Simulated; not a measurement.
# GaAsO₄: ⁷⁵As NMR of the central transition

Cell: a measured structure from the Crystallography Open Database (COD), ions relaxed with PBE at fixed cell.

Space group P3_121 (No. 152); a = 5.0510, c = 11.4210 Å, γ = 120.00°.

```
site  Wyckoff  site symmetry       x       y       z
  Ga       3a            .2.  0.4496  0.0000  0.3333
  As       3b            .2.  0.4489  0.0000  0.8333
  O7       6c              1  0.3945  0.3184  0.3814
 O13       6c              1  0.3948  0.2961  0.8705
```

One atom of each set is listed.

All values are calculated (DFT, PBE, plane waves and PAW, scalar-relativistic, 420 eV cutoff, Γ-centred 5×5×2 k-points, Fermi–Dirac smearing 0.02 eV), not measured.

⁷⁵As has I = 3/2 and Q = 311.0 mb (Pyykkö 2018); at 9.4 T its Larmor frequency is ν₀ = 68.8 MHz. Only the quadrupole interaction is simulated: positions count from each site's isotropic chemical shift, and J coupling is left out, as are shift anisotropy and dipolar coupling, which fast spinning averages.

Question: Give C_Q, η, the quadrupolar product P_Q = |C_Q|(1 + η²/3)^½, the second-order isotropic shift and the breadth of the pattern (fast magic-angle spinning) for each As site.

Answer: 

| site | first shell | C_Q (MHz) | η | P_Q (MHz) | δ_QIS (ppm) | breadth (kHz) |
| --- | --- | --- | --- | --- | --- | --- |
| As | 4 O at 1.70–1.71 Å | -4.69 | 0.90 | 5.30 | -148 | 22.7 |

δ_QIS = −(ν_Q²/30ν₀²)[I(I+1) − 3/4](1 + η²/3) × 10⁶ ppm with ν_Q = 3|C_Q|/[2I(2I−1)]; it falls as 1/B₀² in ppm, and the breadth as 1/B₀ in kHz.

The broadest static pattern spans 76 kHz. The table holds for spinning faster than that; slower spinning leaves sidebands.

The relaxation (5 steps) took 3.5 min of wall time (3.5 min of CPU time) and 0.63 GiB at its peak, on 1 thread of Arm Neoverse N1 (aarch64; 8 cores open to the job, memory cap 2.5 GiB, no GPU), a shared host with a load of 0.5 a core.
